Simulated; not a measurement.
CuPt:

```
Pt Cu
1.0
     1.36230    0.78652    4.24445
    -1.36230    0.78652    4.24445
     0.00000   -1.57305    4.24445
Pt Cu
1 1
Direct
  0.50000 0.50000 0.50000
  0.00000 0.00000 0.00000
```

The cell comes from a database or a generator and needn't be the stable form of this composition.

Program: an electronic-structure code. Alike in all runs: task band structure; no spin polarisation; cell as given; k mesh 11 × 11 × 11; smearing fermi-dirac 0.05 eV; basis error allowed 0.001 eV/atom.

**Question.** Order these runs on this cell by their pressure, lowest first.
A. level LDA; potentials or basis all-electron LAPW, scalar-relativistic; cutoff (eV) 288
B. level r2SCAN; potentials or basis all-electron LAPW, scalar-relativistic; cutoff (eV) 288
C. level PBEsol; potentials or basis all-electron LAPW, non-relativistic; cutoff (eV) 287

**Answer.** A (-9.6 GPa), B (-0.4 GPa), C (17.1 GPa).

Caveats: relativity is left out, which matters for the heavier elements (some runs).

Not every run made on this cell is shown here.

Cost: 3 timed runs behind this (inputs of 2 atoms) took 62 to 97 s of wall time each, on one thread of various Arm Neoverse and Intel Xeon processors. The hosts were shared with other jobs. The program was a development build.
